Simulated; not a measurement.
Theory: DFT PBE, scalar-relativistic, plane waves, PAW. All cells share a 420 eV cutoff and Γ-centred k meshes spaced at most about 0.3 Å⁻¹ (2π included). No spin polarisation.

All energies are static (0 K, no zero-point motion).

**Question.** Order these relaxed structures of Si3N4 by energy, lowest first, with the energy over the lowest of them.
A. Space group P-43m (No. 215), cubic, a = 4.131 Å. Si is surrounded by 4 N at 1.77 Å; N has 3 Si at 1.77 Å.
B. Space group I-43d (No. 220), cubic, a = 6.490 Å. Around Si lie 4 N at 1.76 Å; N has 3 Si at 1.76 Å.
C. Space group Fd-3m (No. 227), cubic, a = 7.789 Å. Around Si on a site of symmetry -43m lie 4 N at 1.79 Å; Si on a site of symmetry -3m is surrounded by 6 N at 1.89 Å; N is surrounded by 4 Si at 1.79–1.89 Å.

**Answer.** B (0 meV/atom), C (44 meV/atom), A (144 meV/atom). Counting N atoms around Si (those within 1.25 times the shortest such distance or 1.15 times the sum of covalent radii; a slash parts the counts of unlike sites): B has Si 4; C has Si 4/6; A has Si 4. Origin: A, invented; B, reached from a cell as deposited in COD; C, reached from a cell from COD that may be a prediction, among other starts. The lowest form computed isn't among them: it has space group P6_3/m (No. 176), 10.6 Å³/atom, is reached from a measured cell (COD) and lies 99 meV/atom below the best shown.

Cells relaxed within their symmetry can be saddle points. Some types were kept out of the candidates beforehand, so the set may lack a known form.
